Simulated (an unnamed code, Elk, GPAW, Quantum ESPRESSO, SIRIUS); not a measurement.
# Pb: energy against volume and a worked fit

It takes space group Im-3m (No. 229, cubic). Conventional cell: a = 3.959 Å, b = 3.959 Å, c = 3.959 Å, α = 90.00°, β = 90.00°, γ = 90.00°. Pb (site symmetry m-3m) is surrounded by 8 Pb at 3.43 Å.

This isn't the form of Pb at room conditions, which is fcc.

The cell was scaled at fixed shape and fractions and run with Quantum ESPRESSO, GBRV 1.5 PBEsol, cutoff 612 eV; PBEsol, k mesh 9 × 9 × 9 on the cell of 1 atom, fermi-dirac occupations of 0.05 eV, no spin polarisation, no spin-orbit coupling. Energies are those that the program minimises, any entropy of the smearing included. For a metal such a mesh isn't converged to the digits shown.

```tsv
V (Å³/atom)	energy over the lowest row (meV/atom)
29.1715	0.61
29.7922	0.00
30.4129	3.16
31.0336	9.62
31.6542	18.95
32.2749	?
32.8956	44.57
```

**Question.** Fit the third-order Birch-Murnaghan form, give V0, B0 and B′, and predict the energy left open.

**Answer.** With y = (V0/V)^(2/3), E = E0 + (9 V0 B0/16) [(y - 1)³ B′ + (y - 1)² (6 - 4y)]. Least squares through the rows shown give V0 = 29.5743 Å³/atom, E0 = -0.25 meV, B0 = 49.09 GPa (1 eV/Å³ = 160.218 GPa) and B′ = 5.83, with a largest miss of 0.01 meV. At V = 32.2749 the form with these constants gives 30.71 meV; the run gave 30.71 meV an atom. Other set-ups at this level, from all their volumes (Å³/atom, GPa): Elk, all-electron APW+lo, large basis: V0 29.684, B0 48.69; GPAW, PAW data sets generated for this functional: V0 29.475, B0 49.72; the unnamed code, all-electron LAPW, scalar-relativistic: V0 29.653, B0 48.9; SIRIUS, PseudoDojo 0.4.1 PBEsol standard (scalar relativistic): V0 29.677, B0 49.

Wall-clock: PBEsol equation of state in the unnamed code, 22 s on one thread. The hosts were shared with other jobs. The unnamed code was a development build. The version of Quantum ESPRESSO was 7.5.
